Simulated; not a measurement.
## CaSi2: single point with PBE

CaSi2:

```
Ca Si
1.0
     3.85000    0.00000    0.00000
    -1.92500    3.33420    0.00000
     0.00000    0.00000    5.20000
Ca Si
1 2
Cartesian
  0.0000 0.0000 0.0000
  1.9250 1.1114 3.1200
  0.0000 2.2228 2.0800
```

Measurements of this composition are mostly on another form, of space group No. 166.

```yaml
Program: an electronic-structure code
Task: single point
Functional: PBE
Potentials_or_basis: built-in PAW
Cutoff: "420 eV (not typed: the program's choice for these potentials)"
k_mesh: 8 × 8 × 5
Occupations: gaussian, width 0.028 eV
Spin: no spin polarisation
```

The pressure is -1.2 GPa. The largest force is 0.825 eV/Å and the band gap on the k mesh is none (metal or under the smearing width).

Forces on the atoms (eV/Å):
```
Ca   0.000  0.000  0.000
Si   0.000  0.000 -0.825
Si   0.000  0.000  0.825
```

Stress tensor (GPa, compression positive):
```
 0.09  0.00  0.00
 0.00  0.09  0.00
 0.00  0.00 -3.77
```

Levels at points of the mesh, in eV from the Fermi level:
```csv
k point,band 7,band 8,band 9,band 10,band 11,band 12
"(0.00, 0.00, 0.00)",-2.73,-1.17,-1.17,1.69,2.28,2.28
"(0.00, -0.50, 0.00)",-3.47,-2.53,-1.30,-0.19,0.68,1.20
```

Wall time 1.3 s on 2 threads of Intel(R) Xeon(R) Platinum 8488C (Sapphire Rapids) (shared host), peak memory 0.39 GiB.
